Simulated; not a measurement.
Input and command of a calculation (plane waves; scalar-relativistic PAW potentials unless the input names others):

```yaml
crystal:
  lattice:
    - [3.6014526624, 0.0, 0.0]
    - [0.0, 5.2281148285, 0.0]
    - [0.0, 0.0, 27.6050843183]
  atoms:
    - { symbol: Zr, position: [0.5, 0.5, 0.2716890814] }
    - { symbol: O, position: [0.0, 0.6967750477, 0.2716890814] }
    - { symbol: O, position: [0.0, 0.1967750477, 0.2716890814] }
    - { symbol: Zr, position: [0.0, 0.0, 0.3369207724] }
    - { symbol: O, position: [0.5, 0.8032249523, 0.3369207724] }
    - { symbol: O, position: [0.5, 0.3032249523, 0.3369207724] }
    - { symbol: Zr, position: [0.5, 0.5, 0.4021524635] }
    - { symbol: O, position: [0.0, 0.6967750477, 0.4021524635] }
    - { symbol: O, position: [0.0, 0.1967750477, 0.4021524635] }
    - { symbol: Zr, position: [0.0, 0.0, 0.4673841545] }
    - { symbol: O, position: [0.5, 0.8032249523, 0.4673841545] }
    - { symbol: O, position: [0.5, 0.3032249523, 0.4673841545] }
    - { symbol: Zr, position: [0.5, 0.5, 0.5326158455] }
    - { symbol: O, position: [0.0, 0.6967750477, 0.5326158455] }
    - { symbol: O, position: [0.0, 0.1967750477, 0.5326158455] }
    - { symbol: Zr, position: [0.0, 0.0, 0.5978475365] }
    - { symbol: O, position: [0.5, 0.8032249523, 0.5978475365] }
    - { symbol: O, position: [0.5, 0.3032249523, 0.5978475365] }
    - { symbol: Zr, position: [0.5, 0.5, 0.6630792276] }
    - { symbol: O, position: [0.0, 0.6967750477, 0.6630792276] }
    - { symbol: O, position: [0.0, 0.1967750477, 0.6630792276] }
    - { symbol: Zr, position: [0.0, 0.0, 0.7283109186] }
    - { symbol: O, position: [0.5, 0.8032249523, 0.7283109186] }
    - { symbol: O, position: [0.5, 0.3032249523, 0.7283109186] }
basis:
  ecutwfc: 500
kpoints:
  mp_grid: { grid: [7, 5, 1] }
hamiltonian:
  xc: r2scan
  hubbard: { sites: [{ species: Zr, l: d, u_eff: 4.0 }], double_counting: fll }
scf:
  occupations: { method: gaussian, width: 0.05 }
  lower_state_search: "off"
output:
  forces: true
  eigenvalues: true
  stress: true
efield:
  axis: 3
  dipole_correction: true
  ramp_width: 0.04
```

```bash
dft run input.yaml --threads 2 --pin off --max-ram 5120MiB --backend cpu --events-out ev --progress --plain --runs-dir out
```

Abridged log:
```
Basis set: ecut = 500 eV, 13267 PW (Γ), exchange–correlation on 108×160×864 points (64 copies of the dense FFT grid, shifted against one another)
Bands: 120, of which v1, the nominal top of the filled ones, is band 96 counted from 1 (95 counted from 0)
Symmetry: 2 space group operations
k-points: 12 of 35 (time reversal used)
SCF iter   1: F=-42594.059162 eV  HF=-42717.488009 eV  |F-HF|=1.23e2  |Δ(HF+E_count)|=         —  Δρ=1.58e-1  dr2=1.51e2  dr2_τ=1.17e1  ethr=3.10e-3  p=0.000 e·Å  D=1.97e-13 V/Å  ΔV_dip= 0.00 eV  dr2_dipole=1.30e-9  V_vac-E_F(+/−)=8.00/8.00 eV  ⟨swp⟩=8.0  Hψ=6965  notcnv=0  defer=2
efield: sawtooth ramp at fractional position 0.9800 (placed from the atoms, in the widest stretch of the axis that holds none; the zero of the levels goes with the place), width 0.0400; the density the first Hamiltonian is built on has a dipole p = 0.000 e·Å; the dipole correction subtracts the counter field D = 1.97e-13 V/Å, which shifts the + side's vacuum level by  0.00 eV against the − side's; the planar-averaged density in the ramp window peaks in size at 1.5e-6 e/Å³
SCF iter   2: F=-42672.237749 eV  HF=-42674.087874 eV  |F-HF|=1.85e0  |Δ(HF+E_count)|=    4.34e1  Δρ=6.35e-2  dr2=8.23e0  dr2_τ=7.03e0  ethr=3.10e-3  p= 0.000 e·Å  D=-4.76e-5 V/Å  ΔV_dip=0.00 eV  dr2_dipole=7.85e-8  V_vac-E_F(+/−)=3.34/3.34 eV  ⟨swp⟩=4.1  Hψ=3701  notcnv=0  defer=240
SCF iter   3: F=-42674.235371 eV  HF=-42674.495555 eV  |F-HF|=2.60e-1  |Δ(HF+E_count)|=   4.08e-1  Δρ=2.50e-2  dr2=2.02e0  dr2_τ=1.68e-1  ethr=3.10e-3  p=0.000 e·Å  D=5.81e-6 V/Å  ΔV_dip= 0.00 eV  dr2_dipole=7.58e-10  V_vac-E_F(+/−)=3.43/3.43 eV  ⟨swp⟩=2.4  Hψ=2440  notcnv=0  defer=238
SCF iter   4: F=-42673.720958 eV  HF=-42674.815564 eV  |F-HF|=1.09e0  |Δ(HF+E_count)|=   3.20e-1  Δρ=1.65e-2  dr2=1.31e0  dr2_τ=1.61e-1  ethr=1.05e-3  p= 0.000 e·Å  D=-5.00e-6 V/Å  ΔV_dip=0.00 eV  dr2_dipole=9.20e-9  V_vac-E_F(+/−)=2.19/2.19 eV  ⟨swp⟩=4.3  Hψ=2511  notcnv=0  defer=238
SCF iter   5: F=-42674.510912 eV  HF=-42674.567353 eV  |F-HF|=5.64e-2  |Δ(HF+E_count)|=   2.48e-1  Δρ=3.48e-3  dr2=7.97e-2  dr2_τ=5.04e-3  ethr=6.84e-4  p=0.000 e·Å  D=1.11e-5 V/Å  ΔV_dip= 0.00 eV  dr2_dipole=3.89e-9  V_vac-E_F(+/−)=2.34/2.34 eV  ⟨swp⟩=3.3  Hψ=2394  notcnv=0  defer=236
SCF iter   6: F=-42674.514784 eV  HF=-42674.567449 eV  |F-HF|=5.27e-2  |Δ(HF+E_count)|=   9.56e-5  Δρ=2.72e-3  dr2=6.33e-2  dr2_τ=4.87e-3  ethr=4.15e-5  p= 0.000 e·Å  D=-1.64e-5 V/Å  ΔV_dip=0.00 eV  dr2_dipole=1.29e-8  V_vac-E_F(+/−)=2.49/2.49 eV  ⟨swp⟩=3.8  Hψ=2784  notcnv=0  defer=236
SCF iter   7: F=-42674.543721 eV  HF=-42674.558374 eV  |F-HF|=1.47e-2  |Δ(HF+E_count)|=   9.07e-3  Δρ=1.47e-3  dr2=1.84e-2  dr2_τ=5.23e-4  ethr=3.30e-5  p= 0.000 e·Å  D=-4.68e-6 V/Å  ΔV_dip=0.00 eV  dr2_dipole=1.22e-9  V_vac-E_F(+/−)=2.45/2.45 eV  ⟨swp⟩=2.4  Hψ=1746  notcnv=0  defer=236
SCF iter   8: F=-42674.553722 eV  HF=-42674.554430 eV  |F-HF|=7.08e-4  |Δ(HF+E_count)|=   3.94e-3  Δρ=3.99e-4  dr2=9.93e-4  dr2_τ=4.03e-5  ethr=9.60e-6  p= 0.000 e·Å  D=-2.83e-7 V/Å  ΔV_dip=0.00 eV  dr2_dipole=1.58e-11  V_vac-E_F(+/−)=2.41/2.41 eV  ⟨swp⟩=2.2  Hψ=1844  notcnv=0  defer=236
SCF iter   9: F=-42674.554286 eV  HF=-42674.554302 eV  |F-HF|=1.55e-5  |Δ(HF+E_count)|=   1.29e-4  Δρ=7.70e-5  dr2=4.16e-5  dr2_τ=3.49e-6  ethr=5.17e-7  p= 0.000 e·Å  D=-6.14e-7 V/Å  ΔV_dip=0.00 eV  dr2_dipole=1.68e-11  V_vac-E_F(+/−)=2.40/2.40 eV  ⟨swp⟩=2.0  Hψ=2268  notcnv=0  defer=236
SCF iter  10: F=-42674.553995 eV  HF=-42674.553996 eV  |F-HF|=5.78e-7  |Δ(HF+E_count)|=   3.06e-4  Δρ=2.11e-5  dr2=1.77e-6  dr2_τ=3.17e-7  ethr=2.17e-8  p=0.000 e·Å  D=3.37e-7 V/Å  ΔV_dip= 0.00 eV  dr2_dipole=6.52e-13  V_vac-E_F(+/−)=2.40/2.40 eV  ⟨swp⟩=2.0  Hψ=2211  notcnv=0  defer=236
SCF iter  11: F=-42674.553996 eV  HF=-42674.553996 eV  |F-HF|=1.42e-7  |Δ(HF+E_count)|=   3.24e-7  Δρ=9.76e-6  dr2=4.00e-7  dr2_τ=6.87e-8  ethr=9.22e-10  p=0.000 e·Å  D=1.71e-7 V/Å  ΔV_dip= 0.00 eV  dr2_dipole=8.78e-13  V_vac-E_F(+/−)=2.40/2.40 eV  ⟨swp⟩=2.0  Hψ=1972  notcnv=0  defer=236
SCF iter  12: F=-42674.553996 eV  HF=-42674.553996 eV  |F-HF|=1.39e-8  |Δ(HF+E_count)|=   6.85e-8  Δρ=2.36e-6  dr2=1.77e-8  dr2_τ=2.43e-9  ethr=5.21e-11  p= 0.000 e·Å  D=-4.60e-8 V/Å  ΔV_dip=0.00 eV  dr2_dipole=9.07e-14  V_vac-E_F(+/−)=2.40/2.40 eV  ⟨swp⟩=26.2  Hψ=10925  notcnv=0
SCF 1 converged in 12 iterations: F = -42674.553996 eV  dr2 = 1.77e-8
SCF converged after 12 iterations
Free energy (F): -42674.553996 eV
Harris-Foulkes:  -42674.553996 eV  (|F-HF|=1.39e-8)
Internal energy: -42674.553996 eV  (E = F + TS)
E sigma→0 (E₀):  -42674.553996 eV
Fermi energy:    5.827163 eV
Dipole field:    D = 0.000000 V/Å  (p = 0.000001 e·Å, saw-weighted, corrected)
Work function:   Φ+ = 2.3991 eV   Φ− = 2.3991 eV
Levels:          The Fermi level and band energies are counted from a zero that moves with the ramp; work functions are not
--- Forces (eV/Å), atoms counted from 1 ---
  atom   1  Zr     0.00000000    -1.43468472     3.67468308
  atom   2  O      0.00000000    -0.66341020    -1.00543319
  atom   3  O      0.00000000     1.61579241    -0.99325718
  atom   4  Zr     0.00000000     0.65704219    -1.75790786
  atom   5  O      0.00000000    -0.86735121    -0.29356286
  atom   6  O      0.00000000     0.31073147    -0.52221589
  atom   7  Zr     0.00000000     0.08247122     0.12552340
  atom   8  O      0.00000000     0.23890379     0.05422817
  atom   9  O      0.00000000     0.34916342     0.06474849
  atom  10  Zr     0.00000000     0.00167371    -0.00907626
  atom  11  O      0.00000000    -0.29076951    -0.00852422
  atom  12  O      0.00000000    -0.28766703    -0.00924205
  atom  13  Zr     0.00000000    -0.00167379     0.00907712
  atom  14  O      0.00000000     0.29076928     0.00852399
  atom  15  O      0.00000000     0.28766733     0.00924182
  atom  16  Zr     0.00000000    -0.08247111    -0.12552234
  atom  17  O      0.00000000    -0.23890399    -0.05422843
  atom  18  O      0.00000000    -0.34916329    -0.06474910
  atom  19  Zr     0.00000000    -0.65704229     1.75790977
  atom  20  O      0.00000000     0.86735104     0.29356246
  atom  21  O      0.00000000    -0.31073128     0.52221519
  atom  22  Zr     0.00000000     1.43468482    -3.67468260
  atom  23  O      0.00000000     0.66340999     1.00543299
  atom  24  O      0.00000000    -1.61579215     0.99325702
--- Stress (GPa, compression-positive) ---
       -2.230903       0.000000       0.000000
        0.000000       0.568888       0.798666
        0.000000       0.798664       0.238734
  P = ⅓ Tr σ = -0.4744 GPa (-4.744 kbar)
Occupation matrices written to <dir>
```

Apart from outputs and empty bands, the input differs from a reference run on usual settings in scf.lower_state_search: not typed → "off"; hamiltonian.hubbard: not typed → {"sites": [{"species": "Zr", "l": "d", "u_eff": 4.0}], "double_counting": "fll"}. The reference, at the same geometry (not necessarily relaxed), gave pressure -3.05 GPa (averaged over a cell that holds vacuum), largest force 4.220 eV/Å, gap on the mesh 2.47 eV. This run converged in 12 SCF iterations (reference: 10) with an energy at zero smearing 1.0 eV/atom above the reference's (the Hamiltonian itself differs), pressure -0.47 GPa (averaged over a cell that holds vacuum), largest force 3.945 eV/Å, gap on the mesh 2.54 eV.

Time: 2.3 min on 2 threads of Intel(R) Xeon(R) Platinum 8488C (Sapphire Rapids), on a shared host, peak memory 2.6 GiB.